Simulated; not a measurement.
Structure: AgAuTe4 (started from an entry of an open crystallographic database), at its r2SCAN minimum. Space group P2/c (No. 13), monoclinic; conventional cell a = 9.002 Å, b = 4.618 Å, c = 10.250 Å, β = 123.9°, 29.47 Å³ an atom. Ag has 4 Te at 2.78–2.94 Å; Te has 1 Au at 2.68 Å and 1 Te at 2.81 Å and 1 Ag at 2.94 Å; Te has 1 Au at 2.71 Å and 1 Ag at 2.78 Å and 1 Te at 2.81 Å; Au has 4 Te at 2.68–2.71 Å.

```
CELL_PARAMETERS angstrom
9.00148 0.00000 0.06843
0.00000 4.61800 0.00000
-5.78168 0.00000 8.46378
ATOMIC_POSITIONS crystal
Ag 0.50000 0.52478 0.25000
Ag 0.50000 0.47522 0.75000
Te 0.70629 0.03819 0.70618
Te 0.29371 0.03819 0.79382
Te 0.29371 0.96181 0.29382
Te 0.70629 0.96181 0.20618
Te 0.19473 0.38940 0.95713
Te 0.80527 0.38940 0.54287
Te 0.80527 0.61060 0.04287
Te 0.19473 0.61060 0.45713
Au 0.00000 0.00000 0.00000
Au 0.00000 0.00000 0.50000
```

The questions ask for values computed with an electronic-structure code on this geometry. No spin polarisation and no zero-point or thermal motion.

Given (4×6×4 mesh): PBE gives no gap: the lowest nominally empty band dips 0.16 eV below the top of the last filled one (its bottom at Z, the top at Z–D (0.80 of the way from Z)), so the cell is a metal or semimetal at this level.

(1) How does the gap change from PBE to LDA (4×6×4)?

(2) How does the gap change from PBE to r2SCAN (4×6×4)?

(3) Roughly how does the cost of the LDA run (4×6×4) compare with r2SCAN's (4×6×4)?

Results:

(1) With LDA the bands overlap by 0.19 eV (counted from 1, band 102 peaks at Z–D (0.80 of the way from Z) and band 103 bottoms out at Z): no gap.

(2) With r2SCAN the bands overlap by 0.05 eV (counted from 1, band 102 peaks at Z–D (0.80 of the way from Z) and band 103 bottoms out at Z): no gap.

(3) About 0.5 times as much (100 core-seconds against 3 core-minutes, on 4 threads of AMD EPYC 7R43 64-Core Processor (Zen 3), on a shared host).

No spin-orbit coupling is included; it can move band edges with weight on the heavy atoms by tenths of an eV.

Where an edge lies off the special points, it is a point of the mesh or the k point where a search put PBE's edge or least direct gap, reused for the other functionals, whose own edges may lie a little apart.
